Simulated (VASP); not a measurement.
Input of a VASP 6.6.1 run:

File INCAR:

```
ALGO = Normal
EDIFF = 1E-6
EDIFFG = -0.01
ENCUT = 600
GGA = PE
IBRION = 2
ISIF = 3
ISMEAR = 0
KPAR = 4
LASPH = T
LCHARG = F
LREAL = F
LWAVE = F
NELM = 80
NSW = 90
PREC = Accurate
SIGMA = 0.03
```

Contents of KPOINTS:

```
k-points
0
Gamma
  6 8 4
```

File POSCAR:

```
ZrSe3
1.0
    5.4109000000      0.0000000000      0.0000000000
    0.0000000000      3.7488000000      0.0000000000
   -1.2294209091      0.0000000000      9.3636349901
Zr Se
2 6
Direct
    0.2850000000      0.2500000000      0.6560000000
    0.7150000000      0.7500000000      0.3440000000
    0.7620000000      0.2500000000      0.5540000000
    0.2380000000      0.7500000000      0.4460000000
    0.4560000000      0.2500000000      0.1740000000
    0.5440000000      0.7500000000      0.8260000000
    0.8880000000      0.2500000000      0.1690000000
    0.1120000000      0.7500000000      0.8310000000
```

Potentials or basis: VASP PAW PBE potentials, release 64 (Zr_sv, Se).

Launch:

```bash
$ cat potpaw_PBE.64/Zr_sv/POTCAR potpaw_PBE.64/Se/POTCAR > POTCAR
$ mpirun -np 4 vasp_std > vasp.out
```

(1) Predict the band gap on the k mesh.

(2) Estimate the relaxed cell.

(3) What does it give for the space group after relaxing (to 0.05 Å)?

(4) Estimate the relaxed volume.

## Answers

(1) 0.43 eV, indirect (least direct gap 0.62 eV).

(2) a = 5.486 Å, b = 3.782 Å, c = 10.226 Å, α = 90.00°, β = 97.18°, γ = 90.00°.

(3) P2_1/m (No. 11).

(4) 26.31 Å³/atom.

Caveat: this functional lacks dispersion, which binds the layers, so the pressure and a relaxed spacing across them are unreliable; the volume moved by +11 % from the deposited cell, more than functionals usually miss.

The PBE cell relaxation behind this (8 atoms in its input) took 29 min of wall time on 4 MPI ranks of Intel Xeon 6975P-C (Granite Rapids). The host was shared with other jobs.
